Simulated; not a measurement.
H2S on the (100) surface of Ir, space group Fm-3m (No. 225) (top face towards +c; held atoms: 1, 2, 3, 4, 5, 6, 7, 8), one molecule per 29.5 Å². Starting structure (random tilt, lowest atom H over a hollow over Ir site; the molecule's atoms stand last):

```yaml
crystal:
  lattice:
    - [5.43132, 0.00000, 0.00000]
    - [0.00000, 5.43132, 0.00000]
    - [0.00000, 0.00000, 25.02568]
  atoms:
    - { symbol: Ir, position: [0.25000, 0.25000, 0.31967] }
    - { symbol: Ir, position: [0.25000, 0.75000, 0.31967] }
    - { symbol: Ir, position: [0.75000, 0.25000, 0.31967] }
    - { symbol: Ir, position: [0.75000, 0.75000, 0.31967] }
    - { symbol: Ir, position: [0.50000, 0.50000, 0.39640] }
    - { symbol: Ir, position: [0.50000, 0.00000, 0.39640] }
    - { symbol: Ir, position: [0.00000, 0.50000, 0.39640] }
    - { symbol: Ir, position: [0.00000, 0.00000, 0.39640] }
    - { symbol: Ir, position: [0.75000, 0.75000, 0.47394] }
    - { symbol: Ir, position: [0.75000, 0.25000, 0.47394] }
    - { symbol: Ir, position: [0.25000, 0.75000, 0.47394] }
    - { symbol: Ir, position: [0.25000, 0.25000, 0.47394] }
    - { symbol: Ir, position: [0.00000, 0.00000, 0.54777] }
    - { symbol: Ir, position: [0.00000, 0.50000, 0.54777] }
    - { symbol: Ir, position: [0.50000, 0.00000, 0.54777] }
    - { symbol: Ir, position: [0.50000, 0.50000, 0.54777] }
    - { symbol: S, position: [0.75172, 0.86356, 0.66305] }
    - { symbol: H, position: [0.85597, 0.08049, 0.64222] }
    - { symbol: H, position: [0.75000, 0.75000, 0.61250] }
```

Method: DFT PBE+D3(BJ), scalar-relativistic, plane waves, PAW. Cutoff 420 eV; k points 4×4×1 on the computed 19-atom cell (Γ-centred); Gaussian smearing, width 0.10 eV; no spin polarisation. A dipole correction removes the field between periodic images along c.

E_ads is per molecule, from the clean relaxed slab and the free relaxed molecule; negative means bound; no zero-point or thermal terms, forces under 0.04 eV/Å, and the free molecule is spin-polarised where open-shell. Heights count from the highest slab atom.

Question: What does it relax to?

Answer: E_ads = -2.81 eV; the molecule splits into H + HS. Final structure after 26 steps:

```
Ir S H
1.0
     5.43132    0.00000    0.00000
     0.00000    5.43132    0.00000
     0.00000    0.00000   25.02568
Ir S H
16 1 2
Cartesian
  1.3578 1.3578 8.0000
  1.3578 4.0735 8.0000
  4.0735 1.3578 8.0000
  4.0735 4.0735 8.0000
  2.7157 2.7157 9.9203
  2.7157 0.0000 9.9203
  0.0000 2.7157 9.9203
  0.0000 0.0000 9.9203
  4.0792 4.0817 11.8605
  4.0780 1.3487 11.8562
  1.3550 4.0723 11.8466
  1.3575 1.3390 11.8523
  0.0543 -0.0210 13.8492
  0.0229 2.7198 13.6955
  2.6869 -0.0012 13.7633
  2.7213 2.7060 13.6645
  4.0018 5.1620 15.6463
  5.8251 6.8933 14.8468
  3.9611 3.7902 15.7787
```

Each end is the local minimum that its start leads to. The pieces were run without spin polarisation.

Wall time of the runs, where recorded: PBE+D3(BJ) cell relaxation, 1.9 s on 4 threads; PBE+D3(BJ) single point (3 runs, 3 to 19 atoms), 1.4 to 35 s each on 4 threads; PBE+D3(BJ) relaxation (4 runs, 3 to 19 atoms), 29 s to 14 min each on 1 to 4 threads. They ran on Arm Neoverse V2 or Intel Xeon Platinum 8488C (Sapphire Rapids), where recorded. Launch command of the longest: `dft run input.yaml --threads 4 --pin off --max-ram 10240MiB --backend cpu --events-out ev --progress --plain --runs-dir out`. This isn't a like-for-like benchmark. Some hosts were shared, so the times are rough. The program was a development build.
